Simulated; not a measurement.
**Li2VSiO5: a single-point run**

The task is a single point on Li2VSiO5 that gives the gradients at the nuclei.

Program: an electronic-structure code. Level of theory: DFT, PBE, plane-wave PAW, default files, scalar-relativistic. These are calculated values, not measurements.

## (1) The starting structure

Symmetry: P4/nmm, No. 129, tetragonal system. The conventional cell has a = 6.425 Å, b = 6.425 Å, c = 4.540 Å, α = 90.00°, β = 90.00°, γ = 90.00°. Li (site symmetry 2/m) has 4 O at 2.08 Å as nearest neighbours. V (site symmetry 4mm) is surrounded by 5 O at 1.68 to 1.99 Å. Si (site symmetry -4m2) has 4 O at 1.65 Å as nearest neighbours. O (site symmetry 4mm) is surrounded by 1 V at 1.68 Å. O (site symmetry m) is surrounded by 1 Si at 1.65 Å and 1 V at 1.99 Å and 2 Li at 2.08 Å.

Structure file:

```cif
data_structure
_symmetry_space_group_name_H-M 'P4/nmm:1'
_symmetry_Int_Tables_number 129
_cell_length_a 6.4250
_cell_length_b 6.4250
_cell_length_c 4.5403
_cell_angle_alpha 90.000
_cell_angle_beta 90.000
_cell_angle_gamma 90.000
_cell_volume 187.43
loop_
_atom_site_label
_atom_site_type_symbol
_atom_site_symmetry_multiplicity
_atom_site_Wyckoff_symbol
_atom_site_fract_x
_atom_site_fract_y
_atom_site_fract_z
_atom_site_occupancy
Li1 Li 4 d 0.75000 0.25000 0.00000 1
V1 V 2 c 0.00000 0.50000 0.58329 1
Si1 Si 2 b 0.50000 0.50000 0.50000 1
O1 O 2 c 0.00000 0.50000 0.21292 1
O2 O 8 i 0.00000 0.20541 0.71653 1
```

## (2) The calculation

File input.yaml:

```yaml
crystal:
  lattice:
    - [6.4250100056, 0.0, 0.0]
    - [0.0, 6.4250100056, 0.0]
    - [0.0, 0.0, 4.5403320005]
  atoms:
    - { symbol: Li, position: [0.75, 0.25, 0.0] }
    - { symbol: Li, position: [0.25, 0.75, 0.0] }
    - { symbol: Li, position: [0.25, 0.25, 0.0] }
    - { symbol: Li, position: [0.75, 0.75, 0.0] }
    - { symbol: V, position: [0.0, 0.5, 0.583289], spin: 1.0 }
    - { symbol: V, position: [0.5, 0.0, 0.416711], spin: 1.0 }
    - { symbol: Si, position: [0.5, 0.5, 0.5] }
    - { symbol: Si, position: [0.0, 0.0, 0.5] }
    - { symbol: O, position: [0.0, 0.5, 0.2129225] }
    - { symbol: O, position: [0.5, 0.0, 0.7870775] }
    - { symbol: O, position: [0.0, 0.2054095, 0.7165275] }
    - { symbol: O, position: [0.0, 0.7945905, 0.7165275] }
    - { symbol: O, position: [0.7945905, 0.0, 0.2834725] }
    - { symbol: O, position: [0.2054095, 0.0, 0.2834725] }
    - { symbol: O, position: [0.5, 0.2945905, 0.2834725] }
    - { symbol: O, position: [0.5, 0.7054095, 0.2834725] }
    - { symbol: O, position: [0.7054095, 0.5, 0.7165275] }
    - { symbol: O, position: [0.2945905, 0.5, 0.7165275] }
magnetization:
  spin_polarized: true
kpoints:
  mp_grid: { grid: [3, 3, 5] }
scf:
  occupations: { method: fermi_dirac, width: 0.02 }
  mixing: { algorithm: anderson, beta: 0.005, ndim: 1 }
  max_iter: 75
hamiltonian:
  xc: pbe
  pseudopotentials: { kind: paw }
output:
  forces: true
  stress: true
  populations: true
  efg:
    quadrupole_moments_barn: { Li: -0.0401, V: -0.052, O: -0.02558 }
    contact_densities: true
```

On the command line:

```
$ dft run input.yaml --threads 1 --pin off --max-ram 3072MiB --backend cpu --events-out ev --progress --plain --runs-dir out
```

**Question.** How will this run end, and is anything wrong with its input?

The program finished normally, with warnings (stability check not made). That alone doesn't make the input a sound one.

In the input, scf.mixing.algorithm is anderson; scf.mixing.beta is 0.005; scf.mixing.ndim is 1. What could go wrong: mixing too weak. The residual crept for many cycles and then fell at once, which so weak a step can't do by itself: the program changed its mixing. Several mixing settings were changed at once, so this run can't tell how much each is to blame.

The test: delete scf.mixing.algorithm, scf.mixing.beta and scf.mixing.ndim (the default then holds).

Time and hardware: of two timed runs behind this (inputs of 18 atoms), the shorter needed 16 s of wall time and the longer 99 s, on one thread (processor not recorded). The program was a development build.
